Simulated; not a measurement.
## Exchange in BaFeO3 by functional

```xyz
10
Lattice="8.0400 0.0000 0.0000 0.0000 4.0200 0.0000 0.0000 0.0000 4.0200" Properties=species:S:1:pos:R:3 pbc="T T T"
Ba    0.0000    0.0000    0.0000
Fe    2.0100    2.0100    2.0100
O     2.0100    2.0100    0.0000
O     0.0000    2.0100    2.0100
O     2.0100    0.0000    2.0100
Ba    4.0200    0.0000    0.0000
Fe    6.0300    2.0100    2.0100
O     6.0300    2.0100    0.0000
O     4.0200    2.0100    2.0100
O     6.0300    0.0000    2.0100
```

The same starts (parallel, antiparallel patterns that fit this cell, and no moments) were run with plane-wave PAW DFT (atoms fixed, collinear spin, no spin-orbit coupling; 4×7×7 Γ-centred mesh, fermi-dirac occupations of width 0.050 eV) at these levels: PBE, 420 eV; PBE with U_eff = 4.0 eV on Fe d (all-electron-ortho-atomic projectors), 420 eV; r2SCAN, 500 eV.

How do order, exchange and moments depend on the level?

The runs give, at zero smearing:

```json
{"level": "PBE", "lowest state": "parallel moments", "mean moment on Fe (μB)": "3.00", "parallel less best compensated antiparallel (meV per Fe)": "-48", "gain over no moments (meV per Fe)": "1228"}
{"level": "PBE + U", "lowest state": "parallel moments", "mean moment on Fe (μB)": "3.58", "parallel less best compensated antiparallel (meV per Fe)": "-66", "gain over no moments (meV per Fe)": "2453"}
{"level": "r2SCAN", "lowest state": "parallel moments", "mean moment on Fe (μB)": "3.36", "parallel less best compensated antiparallel (meV per Fe)": "-78", "gain over no moments (meV per Fe)": "2100"}
```

Site moments are taken in small spheres that don't touch (radius about 0.4 of the atom's shortest bond), so those of the magnetic atoms read low. All levels favour parallel moments: the difference runs from -78 to -48 meV per Fe. The moment grows from 3.00 μB under PBE to 3.58 μB under PBE + U.

The cell is that of a Crystallography Open Database entry, unchanged but doubled along one cell vector so that moments can oppose. Note on the entry: the entry's cell lengths or inner coordinates differ somewhat from later room-temperature determinations.

Caveats: only orders that fit this cell were tried, so the true order may need a larger cell or canted moments; atoms and cell are held at the entry's values; differences under about 5 meV per magnetic atom weren't tested against a denser mesh or another U, and are taken as unresolved; the U is a value in common use, not computed for this crystal; r2SCAN overestimates the moments and magnetic energies of itinerant metals; the state without moments isn't the paramagnet, so the last column is no ordering energy, and a U inflates it; the entry's cell stands up to -9 GPa off zero pressure at these levels.
